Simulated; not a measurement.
## How far is PAW off for BaCu2Se2?

```
Ba Cu Se
1.0
    -2.02000    2.02000    6.59275
     2.02000   -2.02000    6.59275
     2.02000    2.02000   -6.59275
Ba Cu Se
1 2 2
Direct
  0.00000 0.00000 0.00000
  0.75000 0.25000 0.50000
  0.25000 0.75000 0.50000
  0.36140 0.36140 0.00000
  0.63860 0.63860 0.00000
```

Atom numbers follow the list: Ba1, Cu2, Cu3, Se4, Se5.

The cell is COD entry 1521196, as deposited and not checked against the literature; nothing was relaxed.

No spin–orbit coupling, which matters for the heavy atoms here.

All numbers are computed: DFT, PBE, PAW with the program's default frozen-core files, scalar-relativistic; DFT, PBE, all-electron LAPW, scalar-relativistic.

For PAW: a Γ-centred 8×8×11 k mesh, Fermi–Dirac smearing of 0.05 eV, cutoff 420 eV, no spin polarisation; this mesh doesn't keep the crystal's whole symmetry, which leaves small spurious terms. LAPW targets a basis error of 1 meV/atom. The runs share mesh, smearing and spin set-up. Plane-wave (PAW) pressures include the program's estimate of the Pulay term.

Stress and pressure are positive in compression.

Levels count from the top of the valence band.

PAW results:

```tsv
quantity	PAW
pressure (GPa)	1.23
stress xx (GPa)	1.38
stress zz (GPa)	0.93
force on Se4, z (eV/Å)	0.285
band gap (eV)	0.434
highest filled level at N (eV)	-0.394
lowest empty level at N (eV)	1.248
highest filled level at Γ (eV)	0.000
lowest empty level at Γ (eV)	0.434
```

Problem. What does LAPW (all electrons) give for the same quantities?

Solution. 
```tsv
quantity	LAPW
pressure (GPa)	1.24
stress xx (GPa)	1.40
stress zz (GPa)	0.94
force on Se4, z (eV/Å)	0.288
band gap (eV)	0.435
highest filled level at N (eV)	-0.393
lowest empty level at N (eV)	1.249
highest filled level at Γ (eV)	0.000
lowest empty level at Γ (eV)	0.435
```

Of two timed runs behind this (inputs of 5 atoms), the shorter needed 34 s of wall time and the longer 3.1 min, on 2 threads (processor not recorded). The program was a development build.
